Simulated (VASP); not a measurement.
Ti2O, 3 atoms in the cell. It takes space group P-3m1 (No. 164, trigonal). The conventional cell has a = 2.919 Å, b = 2.919 Å, c = 4.713 Å, α = 90.00°, β = 90.00°, γ = 120.00°. Ti (site symmetry 3m) has 3 O at 2.14 Å as nearest neighbours. Around O (site symmetry -3m) lie 6 Ti at 2.14 Å. 

- Program: VASP 6.6.1
- Task: single point
- Functional: RPBE
- Potentials or basis: VASP PAW PBE potentials, release 64 (Ti, O)
- Cutoff: 500 eV
- k mesh: 10 × 10 × 6
- Occupations: gaussian, width 0.05 eV
- Spin: no spin polarisation
- Further INCAR settings: ALGO = Fast; EDIFF = 1.00e-06

Potentials or basis: VASP PAW PBE potentials, release 64 (Ti, O).

Launch:

```sh
$ python run.py
```

Hardware: 1 thread of Intel(R) Xeon(R) Platinum 8559C (Emerald Rapids), with other jobs on the host.

Question: How long does it take, and how much memory?

Answer: It took 22 s on 1 thread of Intel(R) Xeon(R) Platinum 8559C (Emerald Rapids), on a shared host, peak memory 0.16 GiB. Counts: scf iterations 16, k points 72.
